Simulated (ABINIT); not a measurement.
Wanted: the native input for an ABINIT 10.8.3 (patched build) run.

```
Task                                            : single point
Functional                                      : PBE
Potentials or basis                             : JTH PAW PBE v2.0
Cutoff                                          : 544 eV
k mesh                                          : 7 × 7 × 2
Occupations                                     : fermi-dirac, width 0.05 eV
Spin                                            : no spin polarisation
Fine-grid cutoff                                : 1088.46 eV
Exchange and correlation inside the PAW spheres : full angular mesh (pawxcdev 0, this build's default; the released program takes 1)
```

TaS2:

```
Ta S
1.0
     3.33852    0.00000    0.00000
    -1.66926    2.89124    0.00000
     0.00000    0.00000   12.55107
Ta S
2 4
Direct
  0.00000 0.00000 0.75000
  0.00000 0.00000 0.25000
  0.33333 0.66667 0.37347
  0.66667 0.33333 0.87347
  0.66667 0.33333 0.62653
  0.33333 0.66667 0.12653
```

The cell is a database's computed one.

The input as run:

run.abi

```
# Pseudopotentials
pp_dirpath "./"
pseudos "Ta.GGA_PBE-JTH.xml, S.GGA_PBE-JTH.xml"

# Structure
acell 3*1.0 Angstrom
rprim
     3.3385202152     0.0000000000     0.0000000000
    -1.6692601076     2.8912433174     0.0000000000
     0.0000000000     0.0000000000    12.5510734900
ntypat 2
znucl 73 16
natom 6
typat 1 1 2 2 2 2
xred
     0.0000000000     0.0000000000     0.7500000000
     0.0000000000     0.0000000000     0.2500000000
     0.3333333333     0.6666666667     0.3734672200
     0.6666666667     0.3333333333     0.8734672200
     0.6666666667     0.3333333333     0.6265327800
     0.3333333333     0.6666666667     0.1265327800

# Plane-wave basis
ecut 20.0
pawecutdg 40.0

# k points
kptopt 1
ngkpt 7 7 2
nshiftk 1
shiftk 0.0 0.0 0.0

# Exchange and correlation
ixc 11

# Bands and occupations
nband 30
occopt 3
tsmear 0.00183747

# SCF cycle
nstep 100
tolvrs 1.0e-9

# Output
iomode 3
prtwf 0
prtden 0
prteig 0
prtebands 0
prtvol 2
```

Potentials or basis: JTH PAW PBE v2.0.

The run is started by

```bash
$ abinit run.abi > log 2>&1
```

Results of the run:

| Item | Value |
| --- | --- |
| Pressure | 1.3 GPa |
| Largest force | 0.210 eV/Å |
| Band gap on the k mesh | none (metal or under the smearing width) |
| Valence electrons inside the program's atomic spheres | Ta 10.55; S 3.61 |

Caveat: this functional lacks dispersion, which binds the layers, so the pressure and a relaxed spacing across them are unreliable.

Run time: 82 s on 1 thread of Arm Neoverse V2 (shared host), peak memory 0.18 GiB.
